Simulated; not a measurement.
**LuCuTe2 (P-3m1): a single-point run**

The task is a single-point run on LuCuTe2 (P-3m1). The structure is shown as the input types it.

Program: an electronic-structure code. Level of theory: Kohn-Sham DFT, with the functional, basis and potentials that each input names. These are calculated values, not measurements.

### Step 1. The structure to begin with

It takes space group P-3m1 (No. 164, trigonal). Conventional cell: a = 4.218 Å, b = 4.218 Å, c = 6.638 Å, α = 90.00°, β = 90.00°, γ = 120.00°. Around Cu (site symmetry -3m) lie 6 Te at 2.87 Å. Lu (site symmetry -3m) has 6 Te at 3.03 Å and 2 Cu at 3.32 Å as nearest neighbours. Te (site symmetry 3m) is surrounded by 3 Cu at 2.87 Å and 3 Lu at 3.03 Å.

Structure file:

```
CELL_PARAMETERS angstrom
4.21776 0.00000 0.00000
-2.10888 3.65269 0.00000
0.00000 0.00000 6.63799
ATOMIC_POSITIONS crystal
Cu 0.00000 0.00000 0.50000
Lu 0.00000 0.00000 0.00000
Te 0.33333 0.66667 0.27260
Te 0.66667 0.33333 0.72740
```

### Step 2. The run

The input, input.yaml:

```yaml
crystal:
  lattice:
    - [4.217759733757, 0.0, 0.0]
    - [-2.108879866878, 3.652687076493, 0.0]
    - [0.0, 0.0, 6.637989182587]
  atoms:
    - { symbol: Cu, position: [5.886002750996e-37, 8.786744528083e-36, 0.5] }
    - { symbol: Lu, position: [5.886002750996e-37, 8.786744528083e-36, 0.0] }
    - { symbol: Te, position: [0.3333333333333, 0.6666666666667, 0.2725999691864] }
    - { symbol: Te, position: [0.6666666666667, 0.3333333333333, 0.7274000308136] }
basis:
  ecutwfc: 420
  ecutrho_ratio: 4
kpoints:
  mp_grid: { grid: [6, 6, 4] }
hamiltonian:
  xc: pbe
  pseudopotentials: { kind: nc }
scf:
  occupations: { method: gaussian, width: 0.05 }
  max_iter: 100
output:
  forces: true
  stress: true
magnetization:
  spin_polarized: true
  spin_orbit: true
```

On the command line:

```sh
dft run input.yaml --threads 4 --pin off --max-ram 6144MiB --backend cpu --events-out ev --progress --plain --runs-dir out
```

Log:

```text
Error: 2 input errors — fix all and re-run
  1. inconsistent input (magnetization.spin_orbit, magnetization.noncollinear): true requires noncollinear: true — spin–orbit coupling acts on 2-spinor wavefunctions; set both flags
  2. inconsistent input (magnetization.spin_orbit, hamiltonian.pseudopotentials.kind): true requires a fully-relativistic hamiltonian.pseudopotentials.kind (nc_fr or paw_fr), or kind: all_electron without datasets and paw, which then solves Dirac's equation on LAPW. paw_fr resolves this project's PAW files (source: dft) by j as it reads them
```

It took 0.03 s on 4 threads of Arm Neoverse V1, shared host; peak memory 0.031 GiB.

### Step 3. Reading the log

The run ended at the input check. Its message: «2 input errors — fix all and re-run 1. inconsistent input (magnetization.spin_orbit, magnetization.noncollinear): true requires noncollinear: true — spin–orbit coupling acts on 2-spinor wavefunctions; set both flags»

In the input, magnetization.spin_orbit is true. Spin-orbit coupling needs two-component spinors and fully relativistic potentials, and the input doesn't provide both.

The cure: delete magnetization.spin_orbit (the default then holds).

### Step 4. The mended run

Besides the cure, the input differs in crystal.lattice, starting moments or positions, hamiltonian.pseudopotentials, scf.max_iter, magnetization.spin_polarized, output requests.

The input, input.yaml:

```yaml
crystal:
  lattice:
    - [4.218233379, 0.0, 0.0]
    - [-2.1091166895, 3.6530972653, 0.0]
    - [0.0, 0.0, 6.6364985702]
  atoms:
    - { symbol: Cu, position: [0.0, 0.0, 0.5] }
    - { symbol: Lu, position: [0.0, 0.0, 0.0] }
    - { symbol: Te, position: [0.3333333333, 0.6666666667, 0.272253] }
    - { symbol: Te, position: [0.6666666667, 0.3333333333, 0.727747] }
basis:
  ecutwfc: 420
  ecutrho_ratio: 4
kpoints:
  mp_grid: { grid: [6, 6, 4] }
hamiltonian:
  xc: pbe
scf:
  occupations: { method: gaussian, width: 0.05 }
output:
  forces: true
  stress: true
  eigenvalues: true
```

On the command line:

```sh
dft run input.yaml --threads 4 --pin off --max-ram 6144MiB --backend cpu --events-out ev --progress --plain --runs-dir out
```

From the output:

```text
[...]
Basis set: ecut = 420 eV, 1949 PW (Γ), exchange–correlation on 60×60×90 points (8 copies of the dense FFT grid, shifted against one another)
[...]
k-points: 24 of 144
[...]
SCF iter   1: F=—  HF=-35320.476543 eV  |F-HF|=—  |Δ(HF+E_count)|=         —  Δρ=3.16e-3  dr2=1.62e-2  ethr=1.77e-3  ⟨swp⟩=7.0  Hψ=5066  notcnv=0  defer=4
preconditioner: auto → Resta (q_TF=auto, 2.597 Å⁻¹)  ε∞=9.4  [insulator: Δε(μ)=0.379 eV  Ē_g=8.021 eV  σ=0.050 eV  W_gap=1.00  n_scr=34 (ndim 8)  ℏωp=23.2 eV  f_vac=0.022  D(μ)=0.00/eV (n_scr^D=0)  ε∞_Penn≈9.4]
SCF iter   2: F=—  HF=-35320.473233 eV  |F-HF|=—  |Δ(HF+E_count)|=   3.31e-3  Δρ=2.66e-3  dr2=4.13e-3  ethr=2.13e-5  ⟨swp⟩=2.8  Hψ=2600  notcnv=0  defer=45
[...]
SCF iter   9: F=—  HF=-35320.472249 eV  |F-HF|=—  |Δ(HF+E_count)|=   1.55e-8  Δρ=6.70e-6  dr2=3.37e-8  ethr=1.32e-10  ⟨swp⟩=9.4  Hψ=6893  notcnv=0
SCF iter  10: F=-35320.472249 eV  HF=-35320.472249 eV  |F-HF|=1.12e-9  |Δ(HF+E_count)|=   1.74e-8  Δρ=1.31e-6  dr2=1.34e-9  ethr=4.44e-11  ⟨swp⟩=5.7  Hψ=4462  notcnv=0
[...]
SCF converged after 10 iterations
Free energy (F): -35320.472249 eV
[...]
E sigma→0 (E₀):  -35320.472249 eV
[...]
Fermi energy:    12.154517 eV
[...]
  P = ⅓ Tr σ = -0.1481 GPa (-1.481 kbar)
[...]
```

Wall time 3.5 s (4 threads of Arm Neoverse V1, shared host); peak memory 0.5 GiB.

### Step 5. Summary of results

```
                           quantity                                  value
                          first try                                refused
                              cause  spin-orbit request without its set-up
                         second try               converged, 10 SCF cycles
energy (zero set by the potentials)                         -35320.4722 eV
                           pressure                              -0.15 GPa
                    gap on the mesh                                0.34 eV
                      largest force                             0.019 eV/Å
```

The second try converges in 10 SCF cycles. The largest force in the second run is 0.019 eV/Å, so the atoms are close to their relaxed places. The gap of the reference lacks spin-orbit coupling, though the cell holds Te and Lu.

These are semilocal Kohn-Sham gaps, which aren't the measured quantity. Such gaps usually fall short of the measured ones; spin-orbit coupling, left out here, narrows gaps with Te, so the two errors partly cancel.
